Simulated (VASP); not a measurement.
The system is GaAs.

```xyz
4
Lattice="3.9936 0.0000 0.0000 -1.9968 3.4586 0.0000 0.0000 0.0000 6.5861" Properties=species:S:1:pos:R:3 pbc="T T T"
As    1.9968    1.1529    5.7564
As    0.0000    2.3057    2.4633
Ga    1.9968    1.1529    3.2929
Ga    0.0000    2.3057    6.5860
```

Measurements of this composition are mostly on another form, of space group No. 216.

- Program: VASP 6.6.1
- Task: relaxation of cell and atoms
- Functional: PBEsol
- Dispersion: D4
- Potentials or basis: VASP PAW PBE potentials, release 64 (As, Ga_d)
- Cutoff: 600 eV
- k mesh: 8 × 8 × 4
- Occupations: fermi-dirac, width 0.05 eV
- Spin: no spin polarisation

At the start: pressure -1.8 GPa; volume 22.74 Å³/atom.

**Question.** How do energy, volume and symmetry change on relaxing?

**Answer.** Over 3 steps the energy falls by 3.2 meV/atom and the volume is 22.17 Å³/atom (-2.5 %); space group P6_3mc (No. 186, to 0.05 Å).

The path:
| step | energy change (eV) | largest force (eV/Å) | pressure (GPa) | volume (Å³) |
| --- | --- | --- | --- | --- |
| 1 | 0.0000 | 0.0054 | -1.77 | 90.97 |
| 2 | -0.0102 | 0.0038 | 0.84 | 87.71 |
| 3 | -0.0128 | 0.0046 | 0.00 | 88.70 |

Final structure:
```cif
data_structure
_symmetry_space_group_name_H-M 'P 1'
_symmetry_Int_Tables_number 1
_cell_length_a 3.9610
_cell_length_b 3.9610
_cell_length_c 6.5279
_cell_angle_alpha 90.000
_cell_angle_beta 90.000
_cell_angle_gamma 120.000
_cell_volume 88.70
loop_
_atom_site_label
_atom_site_type_symbol
_atom_site_fract_x
_atom_site_fract_y
_atom_site_fract_z
_atom_site_occupancy
As1 As 0.66667 0.33333 0.87399 1
As2 As 0.33333 0.66667 0.37399 1
Ga1 Ga 0.66667 0.33333 0.50001 1
Ga2 Ga 0.33333 0.66667 0.00001 1
```

Caveat: the PAW data sets were made with another functional, which shifts forces and pressure a little.

Cost: the PBEsol+D4 cell relaxation behind this (4 atoms in its input) took 2.5 min on one MPI rank of Intel Xeon Platinum 8488C (Sapphire Rapids). Command: `mpirun -np 1 vasp_std > vasp.out`. The host was shared with other jobs, which can slow a run.
